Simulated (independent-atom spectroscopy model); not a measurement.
# LiO₂: electron backscattering and penetration

Material: LiO₂, density 2.243 g/cm³ (from a cell in the Crystallography Open Database). Monte Carlo simulation with 6000 electron tracks, free-atom Dirac elastic cross sections and the Joy-Luo stopping power; no straggling, secondaries or channelling.

Beam tilt 0° from the normal.

| beam (keV) | backscatter coefficient | mean exit energy / beam energy | depth holding 99 % of tracks (nm) | median deposition depth (nm) | radius holding 90 % of exits (nm) |
| --- | --- | --- | --- | --- | --- |
| 5 | 0.07 | 0.56 | 340 | 150 | 220 |
| 7 | 0.07 | 0.57 | 610 | 270 | 380 |
| 15 | 0.06 | 0.56 | 2300 | 1000 | 1500 |

Run: 0.58 s of CPU time on 1 thread of Intel(R) Xeon(R) Processor @ 2.60GHz (shared host), peak memory 0.87 GiB.
